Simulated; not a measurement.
## Run record: V₃Pt

The cell (8 atoms) is V₃Pt as a measured crystal structure (space group Pm-3n). Source: COD entry 1523723, which need not be the ambient phase.

Level of theory: DFT, PBE, PAW, plane waves, scalar-relativistic.

Input file:

```yaml
crystal:
  lattice:
    - [4.808, 0.0, 0.0]
    - [0.0, 4.808, 0.0]
    - [0.0, 0.0, 4.808]
  atoms:
    - { symbol: Pt, position: [0.0, 0.0, 0.0] }
    - { symbol: Pt, position: [0.5, 0.5, 0.5] }
    - { symbol: V, position: [0.25, 0.0, 0.5], spin: 2.0 }
    - { symbol: V, position: [0.5, 0.75, 0.0], spin: 2.0 }
    - { symbol: V, position: [0.75, 0.0, 0.5], spin: 2.0 }
    - { symbol: V, position: [0.5, 0.25, 0.0], spin: 2.0 }
    - { symbol: V, position: [0.0, 0.5, 0.75], spin: 2.0 }
    - { symbol: V, position: [0.0, 0.5, 0.25], spin: 2.0 }
magnetization:
  spin_polarized: true
hamiltonian:
  xc: pbe
  pseudopotentials: { kind: paw }
basis:
  ecutwfc: 420
kpoints:
  mp_grid: { grid: [5, 5, 5] }
scf:
  occupations: { method: fermi_dirac, width: 0.1 }
  lower_state_search: "off"
  algorithm: density_mixing
  max_iter: 60
  mixing: { algorithm: broyden, ndim: 8, beta: 0.3, preconditioner: none }
output:
  forces: true
  stress: true
```

Launched as:
```sh
dft run input.yaml --threads 2 --pin off --max-ram 5120MiB --backend cpu --events-out ev --progress --plain --runs-dir out
```

Program output, abridged:

```
Pseudopotentials: kind: paw
Pseudopotential: Pt, paw, valence charge 18, recommended cutoff 420 eV (normal), Pt.paw
Pseudopotential: V, paw, valence charge 13, recommended cutoff 420 eV (normal), V.paw
Functional definition: PBE
Crystal: 8 atoms, lattice volume = 111.146 Å³
Basis set: ecut = 420 eV, 2109 PW (Γ), exchange–correlation on 72×72×72 points (8 copies of the dense FFT grid, shifted against one another)
Bands: 76, of which v1, the nominal top of the filled ones, is band 57 counted from 1 (56 counted from 0)
Symmetry: 48 space group operations
Space group: Pm-3n (ITA 223), of the structure as read, at distance tolerance 4.8e-5 Å
Magnetic group: BNS 223.104 (UNI 1606), of the structure as read, at distance tolerance 4.8e-5 Å
k-points: 10 of 125
Non-local potential: Pt, projectors of the file, l = 0: 3, l = 1: 2, l = 2: 2, l = 3: 1
Non-local potential: V, projectors of the file, l = 0: 3, l = 1: 2, l = 2: 3, l = 3: 1
Initial density: superposition of atomic densities (chi_scale 0.1, normalization cell, long waves kept (reshape's long-wave potential 0.00 eV rms))
Starting moments: Σ|m| = 12 μB on 6 of 8 sites
Initial wavefunctions: pseudopotential atomic-orbital guess
Functional: x = pbe(κ = 0.804, μ = 0.2195149727645171), c = pbe(β = 0.06672455060314922)
SCF iter   1: F=—  HF=-42543.610162 eV  |F-HF|=—  |Δ(HF+E_count)|=         —  Δρ=2.01e-1 (↑1.54e-1 ↓2.01e-1)  dr2=2.24e2  dr2_m=6.38e0  M=4.730 μB ∫|m|=6.070 μB  β_m=0.30  ethr=3.10e-3  ⟨swp⟩=3.2  Hψ=4258  notcnv=0
SCF iter   2: F=—  HF=-42560.588327 eV  |F-HF|=—  |Δ(HF+E_count)|=    1.70e1  Δρ=2.20e-1 (↑2.20e-1 ↓1.08e-1)  dr2=1.61e2  dr2_m=7.75e0  M=3.789 μB ∫|m|=3.846 μB  β_m=0.30  ethr=3.10e-3  ⟨swp⟩=4.2  Hψ=4591  notcnv=0  defer=22  κ⁻¹=1.0e0(r=1)
SCF iter   3: F=—  HF=-42526.876526 eV  |F-HF|=—  |Δ(HF+E_count)|=    3.37e1  Δρ=1.03e-1 (↑1.03e-1 ↓4.59e-2)  dr2=2.18e1  dr2_m=3.54e0  M=3.543 μB ∫|m|=3.621 μB  β_m=0.30  ethr=3.10e-3  ⟨swp⟩=3.9  Hψ=3681  notcnv=0  defer=81  κ⁻¹=2.1e-3(r=2)
SCF iter   4: F=—  HF=-42523.717429 eV  |F-HF|=—  |Δ(HF+E_count)|=    3.16e0  Δρ=5.41e-2 (↑3.72e-2 ↓5.41e-2)  dr2=2.26e0  dr2_m=1.80e0  M=3.185 μB ∫|m|=3.345 μB  β_m=0.30  ethr=3.10e-3  ⟨swp⟩=3.9  Hψ=3270  notcnv=0  defer=20  κ⁻¹=2.1e-4(r=3)
SCF iter   5: F=—  HF=-42523.720124 eV  |F-HF|=—  |Δ(HF+E_count)|=   2.69e-3  Δρ=3.63e-2 (↑3.63e-2 ↓3.21e-2)  dr2=4.91e-1  dr2_m=1.13e0  M=2.958 μB ∫|m|=3.035 μB  β_m=0.30  ethr=1.99e-3  ⟨swp⟩=2.3  Hψ=2587  notcnv=0  defer=13  κ⁻¹=5.4e-5(r=4)
SCF iter   6: F=—  HF=-42523.825901 eV  |F-HF|=—  |Δ(HF+E_count)|=   1.06e-1  Δρ=3.03e-2 (↑3.03e-2 ↓2.46e-2)  dr2=2.16e-1  dr2_m=7.49e-1  M=2.637 μB ∫|m|=2.702 μB  β_m=0.30  ethr=4.31e-4  ⟨swp⟩=1.5  Hψ=1663  notcnv=0  defer=13  κ⁻¹=7.9e-6(r=5)
SCF iter   7: F=—  HF=-42523.904676 eV  |F-HF|=—  |Δ(HF+E_count)|=   7.88e-2  Δρ=2.37e-2 (↑2.05e-2 ↓2.37e-2)  dr2=6.23e-2  dr2_m=4.91e-1  M=2.356 μB ∫|m|=2.415 μB  β_m=0.69  ethr=1.90e-4  ⟨swp⟩=2.0  Hψ=2318  notcnv=0  defer=13
Mixer restart at iter 7: flushing history
spin-set hold released at iteration 7 (site moments contracting): the magnetisation degrees of freedom join the quasi-Newton model from the next iteration; the mixer history was flushed
SCF iter   8: F=—  HF=-42524.002221 eV  |F-HF|=—  |Δ(HF+E_count)|=   9.75e-2  Δρ=1.34e-2 (↑1.34e-2 ↓9.47e-3)  dr2=6.65e-2  dr2_m=1.27e-1  M=1.970 μB ∫|m|=2.013 μB  β_m=0.92  ethr=5.47e-5  ⟨swp⟩=2.0  Hψ=2386  notcnv=0  defer=11  κ⁻¹=1.0e0(r=1)
SCF iter   9: F=—  HF=-42524.032007 eV  |F-HF|=—  |Δ(HF+E_count)|=   2.98e-2  Δρ=7.05e-3 (↑3.94e-3 ↓7.05e-3)  dr2=7.41e-2  dr2_m=2.34e-2  M=1.603 μB ∫|m|=1.638 μB  β_m=1.20  ethr=5.47e-5  ⟨swp⟩=2.0  Hψ=2310  notcnv=0  defer=11  κ⁻¹=2.8e-1(r=2)
SCF iter  10: F=—  HF=-42524.060457 eV  |F-HF|=—  |Δ(HF+E_count)|=   2.85e-2  Δρ=2.28e-3 (↑2.28e-3 ↓2.21e-3)  dr2=3.34e-4  dr2_m=4.92e-3  M=1.229 μB ∫|m|=1.251 μB  β_m=1.20  ethr=5.47e-5  ⟨swp⟩=2.1  Hψ=1990  notcnv=0  defer=3  κ⁻¹=7.2e-4(r=3)
SCF iter  11: F=—  HF=-42524.103047 eV  |F-HF|=—  |Δ(HF+E_count)|=   4.26e-2  Δρ=1.23e-3 (↑1.21e-3 ↓1.23e-3)  dr2=8.80e-5  dr2_m=1.45e-3  M=0.834 μB ∫|m|=0.848 μB  β_m=1.20  ethr=2.93e-7  ⟨swp⟩=2.1  Hψ=2850  notcnv=0  defer=3  κ⁻¹=1.4e-4(r=4)
SCF iter  12: F=—  HF=-42524.133927 eV  |F-HF|=—  |Δ(HF+E_count)|=   3.09e-2  Δρ=6.59e-4 (↑6.16e-4 ↓6.59e-4)  dr2=9.64e-6  dr2_m=4.12e-4  M=0.399 μB ∫|m|=0.404 μB  β_m=1.20  ethr=7.72e-8  ⟨swp⟩=3.0  Hψ=3222  notcnv=0  defer=3  κ⁻¹=2.0e-5(r=5)
SCF iter  13: F=—  HF=-42524.137639 eV  |F-HF|=—  |Δ(HF+E_count)|=   3.71e-3  Δρ=4.99e-4 (↑4.73e-4 ↓4.99e-4)  dr2=5.47e-6  dr2_m=2.39e-4  M=0.307 μB ∫|m|=0.311 μB  β_m=1.20  ethr=8.46e-9  ⟨swp⟩=2.9  Hψ=2810  notcnv=0  defer=3  κ⁻¹=3.1e-6(r=6)
SCF iter  14: F=—  HF=-42524.142387 eV  |F-HF|=—  |Δ(HF+E_count)|=   4.75e-3  Δρ=1.79e-4 (↑1.75e-4 ↓1.79e-4)  dr2=2.28e-6  dr2_m=3.02e-5  M=0.116 μB ∫|m|=0.118 μB  β_m=1.20  ethr=4.79e-9  ⟨swp⟩=3.0  Hψ=3347  notcnv=0  defer=3  κ⁻¹=6.0e-7(r=7)
SCF iter  15: F=—  HF=-42524.143177 eV  |F-HF|=—  |Δ(HF+E_count)|=   7.90e-4  Δρ=5.95e-5 (↑5.95e-5 ↓5.51e-5)  dr2=4.09e-7  dr2_m=3.05e-6  M=0.042 μB ∫|m|=0.042 μB  β_m=1.20  ethr=2.00e-9  ⟨swp⟩=3.0  Hψ=3227  notcnv=0  defer=3  κ⁻¹=2.9e-7(r=8)
SCF iter  16: F=—  HF=-42524.143286 eV  |F-HF|=—  |Δ(HF+E_count)|=   1.10e-4  Δρ=2.85e-5 (↑2.52e-5 ↓2.85e-5)  dr2=8.97e-8  dr2_m=6.97e-7  M=0.013 μB ∫|m|=0.013 μB  β_m=1.20  ethr=8.77e-11  ⟨swp⟩=6.5  Hψ=6113  notcnv=0  κ⁻¹=1.1e-7(r=8)
SCF iter  17: F=—  HF=-42524.143295 eV  |F-HF|=—  |Δ(HF+E_count)|=   8.51e-6  Δρ=5.31e-6 (↑3.87e-6 ↓5.31e-6)  dr2=1.00e-8  dr2_m=1.60e-8  M=0.001 μB ∫|m|=0.001 μB  β_m=1.20  ethr=7.87e-11  ⟨swp⟩=4.0  Hψ=4490  notcnv=0  κ⁻¹=7.3e-8(r=8)
SCF iter  18: F=—  HF=-42524.143295 eV  |F-HF|=—  |Δ(HF+E_count)|=   1.02e-7  Δρ=3.85e-6 (↑3.43e-6 ↓3.85e-6)  dr2=8.95e-10  dr2_m=1.28e-8  M=0.002 μB ∫|m|=0.002 μB  β_m=1.20  ethr=8.80e-12  ⟨swp⟩=3.0  Hψ=3839  notcnv=0  κ⁻¹=5.1e-7(r=8)
iter 19 did not close the SCF: its close was put off for a magnetic moment that had not settled (scf_convergence_deferred on its scf_iter line)
SCF iter  19: F=-42524.143295 eV  HF=-42524.143295 eV  |F-HF|=5.66e-8  |Δ(HF+E_count)|=   1.43e-7  Δρ=9.72e-7 (↑8.22e-7 ↓9.72e-7)  dr2=7.51e-10  dr2_m=5.83e-10  M=-0.001 μB ∫|m|=0.001 μB  β_m=1.20  ethr=1.00e-12  ⟨swp⟩=3.3  Hψ=3912  notcnv=0  κ⁻¹=9.7e-7(r=8)
SCF iter  20: F=-42524.143295 eV  HF=-42524.143295 eV  |F-HF|=1.27e-8  |Δ(HF+E_count)|=   5.33e-8  Δρ=3.44e-7 (↑2.73e-7 ↓3.44e-7)  dr2=6.63e-11  dr2_m=6.62e-11  M=-0.000 μB ∫|m|=0.000 μB  ethr=1.00e-12  ⟨swp⟩=1.0  Hψ=4357  notcnv=0
WARN: the starting moments were not kept: the SCF closed with an absolute magnetisation of 1.7e-4 μB, where they sum to 12 μB in size (6 sites). That is at most 0.1 of that sum. Measured as dr2_m measures the in/out step, that magnetisation stands 2.9e-9 eV from none, at or under the dr2_threshold of 1.0e-7 eV: it is no larger than a step whose dr2_m would equal this threshold. The system may hold no moment; this SCF shows only that its start led to no more than that. [...]
SCF 1 converged in 20 iterations: F = -42524.143295 eV  dr2 = 6.63e-11
  greatest PAW one-centre occupation: 1.000 electrons in one spin orbital (limit 2), on the Pt atom at site 1 (counted from 0), in its partial waves of l = 0
this state was not tested for a lower state beside it, because the mixer in use, unlike msr1, does not test its closes by its own steps (another_mixer; see scf.mixing.algorithm and scf.lower_state_search)
SCF converged after 20 iterations
Magnetization: -0.0001 μB (56.9999 up, 57.0001 down)
Absolute magnetization: 0.0002 μB (∫|ρ↑−ρ↓|, with the PAW one-centre terms)
Spin contamination: 0.0000 ħ² per cell (⟨S²⟩ above its minimum at these occupations)
Per-site moments (μB) at R_I (Å): [(6.6534e-6, 1.1086), (6.6534e-6, 1.1086), (-1.6345e-5, 0.9916), (-1.6345e-5, 0.9916), (-1.6345e-5, 0.9916), (-1.6345e-5, 0.9916), (-1.6345e-5, 0.9916), (-1.6345e-5, 0.9916)]
Free energy (F): -42524.143295 eV
Harris-Foulkes:  -42524.143295 eV  (|F-HF|=1.27e-8)
Internal energy: -42523.787869 eV  (E = F + TS)
E sigma→0 (E₀):  -42523.965582 eV
Entropy (-TS):   -0.355426 eV (-44.428 meV/atom)
Fermi energy:    18.872106 eV
--- Per-component energies (eV) ---
  E_band       = -1184.114154
  E_kinetic    = 3292.033174
  E_local      = -8482.873191  (includes V_loc(G=0)·N_el)
  E_nonlocal   = 115.925271
  E_hartree    = 3626.799743
  E_xc         = -1310.140388
  E_vxc        = -1603.122814  (∫ρ·V_xc dr)
  E_paw        = -25580.873039  (= ΣΔE_a)
  E_vpaw       = -1759.677623  (= ΣTr[D̂ρ^β])
  E_aug_tail   = 0.001945  (compensation charges beyond the density's cutoff)
  E_ewald      = -14184.661384
  E_smearing   = -0.355426  (= −TS)
  E_closure    = 0.000000  (closes the sum)
  Σ components = -42524.143295   (vs F -42524.143295, Δ=0.00e0)
--- Forces (eV/Å), atoms counted from 1 ---
  atom   1  Pt     0.00000000     0.00000000     0.00000000
  atom   2  Pt     0.00000000    -0.00000000    -0.00000000
  atom   3  V     -0.00000000     0.00000000    -0.00000000
  atom   4  V     -0.00000000    -0.00000000     0.00000000
  atom   5  V      0.00000000    -0.00000000     0.00000000
  atom   6  V      0.00000000     0.00000000     0.00000000
  atom   7  V      0.00000000     0.00000000     0.00000000
  atom   8  V      0.00000000     0.00000000    -0.00000000
  max |Σ_I F_I| component: 1.73e-18 eV/Å
--- Stress (GPa, compression-positive) ---
        0.776885       0.000000       0.000000
        0.000000       0.776885       0.000000
        0.000000       0.000000       0.776885
  P = ⅓ Tr σ = 0.7769 GPa (7.769 kbar)
```

Only one magnetic start was run, with no search, so the state need not be the lowest. The program warns that the starting moments weren't kept.

The run took 7.9 s on 2 threads of Intel(R) Xeon(R) 6975P-C (Granite Rapids) (shared host), peak memory 0.54 GiB.
